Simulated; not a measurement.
**LuN: strain and displacement**

```yaml
crystal:
  lattice:
    - [0.00000, 2.38300, 2.38300]
    - [2.38300, 0.00000, 2.38300]
    - [2.38300, 2.38300, 0.00000]
  atoms:
    - { symbol: Lu, position: [0.00000, 0.00000, 0.00000] }
    - { symbol: N, position: [0.50000, 0.50000, 0.50000] }
```

Atom numbers follow the list: Lu1, N2.

The cell is COD entry 9008670, as deposited and not checked against the literature; nothing was relaxed.

Spin–orbit coupling is left out, though it moves levels of the heavy atoms by tenths of an eV or more.

All numbers below come from DFT, PBE, all-electron LAPW, scalar-relativistic.

Numerical set-up: a Γ-centred 9×9×9 k mesh, Fermi–Dirac smearing of 0.03 eV, basis error target 0.25 meV/atom, no spin polarisation.

The unchanged cell is at -0.42 GPa, so energy changes include a term −P ΔV where the volume moves.

In a metal, stresses and small energies carry noise from the k mesh.

x, y and z are the Cartesian axes of the cell as listed; fractional coordinates follow a strain, and an engineering shear is twice the off-diagonal strain component.

**Question.** One change gave: energy change +7 meV/atom; stress change (xx, yy, zz, yz, xz, xy) -2.53, -2.53, 6.21, 0.00, 0.00, 0.00 GPa, compression positive. Which change was it?
A. x and y strained by -4 %, z held
B. z strained by -2 % at fixed volume
C. atom 2 (N) moved by (0.0289, 0.0289, 0.0289) Å

**Answer.** B. For x and y strained by -4 %, z held: energy change +64 meV/atom; stress change (xx, yy, zz, yz, xz, xy) 22.07, 22.07, 6.48, 0.00, 0.00, 0.00 GPa, compression positive. For atom 2 (N) moved by (0.0289, 0.0289, 0.0289) Å: energy change +1 meV/atom; stress change (xx, yy, zz, yz, xz, xy) 0.16, 0.16, 0.16, -0.02, -0.02, -0.02 GPa, compression positive; change of the force on N2 (-0.056, -0.056, -0.056) eV/Å.

**Question.** What force constant does this one finite step give for N2 along its displacement (all its periodic images move with it)?

**Answer.** k = −ΔF·u/|u|² = 1.95 eV/Å², so the force pulls the atom back.

Time and hardware: 4 timed runs behind this (inputs of 2 atoms) took 16 to 43 s of wall time each, on one thread (processor not recorded). Launch command of the longest: `dft run input.yaml --threads 1 --pin off --max-ram 2048MiB --backend cpu --events-out ev --progress --plain --runs-dir out`. The program was a development build.
